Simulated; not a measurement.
The system is Te2W, a slab with vacuum.

```
W Te
1.0
     3.56060    0.00000    0.00000
    -1.78030    3.08357    0.00000
     0.00000    0.00000   17.38239
W Te
1 2
Direct
  0.00000 0.00000 0.00000
  0.33333 0.66667 0.10317
  0.33333 0.66667 0.89683
```

Base run:

- Program: an electronic-structure code
- Functional: HSE06 form with a typed share of exact exchange
- Potentials or basis: built-in PAW
- Cutoff: 420 eV (not typed: the program's choice for these potentials)
- k mesh: 5 × 5 × 1
- Occupations: fermi-dirac, width 0.05 eV
- Spin: no spin polarisation

Its results: band gap on the k mesh 1.81 eV, indirect (least direct gap 1.88 eV); largest force 0.075 eV/Å.

Problem. The run is repeated on the same cell with these changes: share of exact exchange from 0.1 to 0.3. What comes out?

Solution. Band gap on the k mesh 2.20 eV, indirect (least direct gap 2.29 eV); largest force 0.320 eV/Å.

Caveats: odd divisions of the mesh miss points on the zone boundary, where band edges often lie, so the gap on the mesh can be too wide; spin-orbit coupling is left out, which moves the levels of the heavy elements; the PAW data sets come from PBE, with cores solved anew for the run's functional, which leaves a small shift of forces and pressure.

A k mesh can miss the band edges.

Of two timed runs behind this (inputs of 3 atoms), the shorter took 42 s of wall time and the longer 46 s, on 2 threads of Intel Xeon Platinum 8375C (Ice Lake). Launch command: `dft run input.yaml --threads 2 --pin off --max-ram 5632MiB --backend cpu --events-out ev --progress --plain --runs-dir out`. The hosts were shared with other jobs. The program was a development build.
